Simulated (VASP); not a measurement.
Crystal: CrSBr.

```
Br Cr S
1.0
     3.54046    0.00000    0.00000
     0.00000    4.75547    0.00000
     0.00000    0.00000    8.39404
Br Cr S
2 2 2
Direct
  0.50000 0.50000 0.33404
  0.00000 0.00000 0.66596
  0.00000 0.50000 0.12126
  0.50000 0.00000 0.87874
  0.00000 0.00000 0.07050
  0.50000 0.50000 0.92950
```

The cell is a database's computed one.

Base run:

```yaml
Program: VASP 6.6.1
Functional: PBE
Potentials_or_basis: VASP PAW PBE potentials, release 64 (Br, Cr_pv, S)
Cutoff: 520 eV
k_mesh: 6 × 5 × 3
Occupations: fermi-dirac, width 0.05 eV
Spin: collinear spin, ferromagnetic start
Starting_moments: "[0.0, 0.0, 3.0, 3.0, 0.0, 0.0] μB"
Hubbard_terms: Cr d U = 3 eV
```

Its results: band gap on the k mesh 0.89 eV, indirect (least direct gap 0.98 eV); pressure 2.7 GPa; net moment 6.00 μB per cell; site moments Br -0.04; Cr +3.10; S -0.17 μB; largest force 0.228 eV/Å.

**Question.** The run is repeated on the same cell with these changes: hubbard terms from Cr d U = 3 eV to Cr d U = 5 eV. What comes out?

**Answer.** Band gap on the k mesh 0.96 eV, indirect (least direct gap 1.04 eV); pressure 4.4 GPa; net moment 6.00 μB per cell; site moments Br -0.07; Cr +3.21; S -0.21 μB; largest force 0.442 eV/Å.

Caveats: an odd mesh through Γ misses points on the zone boundary, where band edges often lie; only a ferromagnetic start was run, and an antiferromagnetic order may lie lower in energy.

Of two timed runs behind this (PBE+U single point; inputs of 6 atoms), the shorter took 7.1 min of wall time and the longer 7.5 min, on one MPI rank of AMD EPYC 7571. Launch command: `mpirun -np 1 vasp_std > vasp.out`. The hosts were shared with other jobs.
